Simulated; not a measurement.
## NaCuO2: energy along a strain

NaCuO2, C2/m, a = 6.639 Å, b = 2.781 Å, c = 6.130 Å, β = 120.4°. The structure is a COD entry; whether it is the stable form wasn't checked. The program: PBE+U, PAW, 420 eV, Γ-centred 12×12×6 mesh on 4 atoms, Gaussian smearing 0.05 eV; U_eff Cu 4.00 eV; no spin polarisation. Cell vectors (Å): 3.319 -1.391 -0.084; 3.319 1.391 -0.084; -3.399 0.000 5.372. The cell is strained by x per cent times the pattern (0 0 1 0 0 0) in the order xx yy zz yz xz xy (engineering shears), with fractional coordinates held. y is the free energy over the start, V0 = 12.199 Å³/atom.

| x (%) | y (meV/atom) |
| --- | --- |
| -4.00 | 14.85 |
| -3.00 | 8.23 |
| -2.00 | 3.61 |
| -1.00 | 0.89 |
| 0.00 | 0.00 |
| 1.00 | 0.87 |
| 2.00 | 3.41 |
| 3.00 | 7.59 |
| 4.00 | ? |

Fit y = c2 x² + c3 x³ to the other rows, get the stiffness along the pattern, and predict the missing energy.

Least squares on the rows shown. y = 0.8792 x² − 0.01215 x³. The clamped-ion stiffness p·C·p = 2 × 8.792 eV × 160.2 / 12.199 Å³ = 231 GPa, which is C33 in these axes. At x = 4.00 the fit asked for gives 13.29 meV/atom. The run gave 13.32 meV/atom, so the fit is 0.03 meV/atom too low, a small miss on the scale of the series.

Cost: 9 runs of about 4.6 core-minutes in all, on Arm Neoverse V1 (shared hosts).